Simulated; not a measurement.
A plane-wave DFT run (scalar-relativistic PAW potentials unless the input names others): input and command.

```yaml
crystal:
  lattice:
    - [3.3535558111, -0.016767779, 0.0]
    - [-1.6912992282, 2.912648415, 0.0]
    - [0.0, 0.0, 5.4997131162]
  atoms:
    - { symbol: In, position: [0.0, 0.0, 0.9971100051] }
    - { symbol: Ga, position: [0.6666666667, 0.3333333333, 0.4959163618] }
    - { symbol: "N", position: [0.6666666667, 0.3333333333, 0.1460088809] }
    - { symbol: "N", position: [0.0, 0.0, 0.6025637522] }
basis:
  ecutwfc: 420
kpoints:
  mp_grid: { grid: [12, 12, 6] }
hamiltonian:
  xc: pbesol
  pseudopotentials: { kind: nc }
scf:
  occupations: { method: gaussian, width: 0.03 }
  max_iter: 50
output:
  forces: true
  eigenvalues: true
  stress: true
magnetization:
  spin_polarized: true
  spin_orbit: true
```

```bash
dft run input.yaml --threads 1 --pin off --max-ram 2560MiB --backend cpu --events-out ev --progress --plain --runs-dir out
```

Q: Will this input run?

A: The program refuses it, because of spin-orbit coupling on scalar files and without noncollinear: true (magnetization: not typed → {"spin_polarized": true, "spin_orbit": true}; hamiltonian.pseudopotentials: not typed → {"kind": "nc"}). Without those keys it is accepted.

Abridged log:
```
Error: 2 input errors — fix all and re-run
  1. inconsistent input (magnetization.spin_orbit, magnetization.noncollinear): true requires noncollinear: true — spin–orbit coupling acts on 2-spinor wavefunctions; set both flags
  2. inconsistent input (magnetization.spin_orbit, hamiltonian.pseudopotentials.kind): true requires a fully-relativistic hamiltonian.pseudopotentials.kind (nc_fr or paw_fr), or kind: all_electron without datasets and paw, which then solves Dirac's equation on LAPW. paw_fr resolves this project's PAW files (source: dft) by j as it reads them
```